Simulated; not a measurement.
# Spin–orbit splittings in MgTl

```xyz
2
Lattice="3.6378 0.0000 0.0000 0.0000 3.6378 0.0000 0.0000 0.0000 3.6378" Properties=species:S:1:pos:R:3 pbc="T T T"
Mg    0.0000    0.0000    0.0000
Tl    1.8189    1.8189    1.8189
```

Atom numbers follow the list: Mg1, Tl2.

Structure from Materials Project entry mp-11498 (possibly hypothetical), not relaxed further.

All numbers are computed: DFT, PBE, all-electron LAPW, scalar-relativistic; DFT, PBE, all-electron LAPW, Dirac equation with spin-orbit coupling.

Settings: a Γ-centred 11×11×11 k mesh, Fermi–Dirac smearing of 0.08 eV, basis error target 1 meV/atom, no spin polarisation.

Levels between -6 and 2 eV, each run counted from its own valence-band top where it has a gap, else its Fermi level. Scalar levels are listed once for both spins; with the coupling every spinor state is counted. Levels near the edges of the range can cross them.

Question: At M (0.500, 0.500, 0.000) the scalar-relativistic levels are -5.44, -2.56 (×2), -0.28. What are they with spin–orbit coupling?

Answer: -5.36 (×2), -2.89 (×2), -2.30 (×2), -0.25 (×2).

Question: At R (0.500, 0.500, 0.500) the scalar-relativistic levels are -3.63, -0.25 (×3). What are they with spin–orbit coupling?

Answer: -3.54 (×2), -1.15 (×2), 0.15 (×4).

Time and hardware: of two timed runs behind this (inputs of 2 atoms), the shorter needed 22 s of wall time and the longer 59 s, on one thread of Intel Xeon 6975P-C (Granite Rapids), where recorded. Launch command: `dft run input.yaml --threads 1 --pin off --max-ram 2048MiB --backend cpu --events-out ev --progress --plain --runs-dir out`. Some hosts were shared with other jobs. The program was a development build.
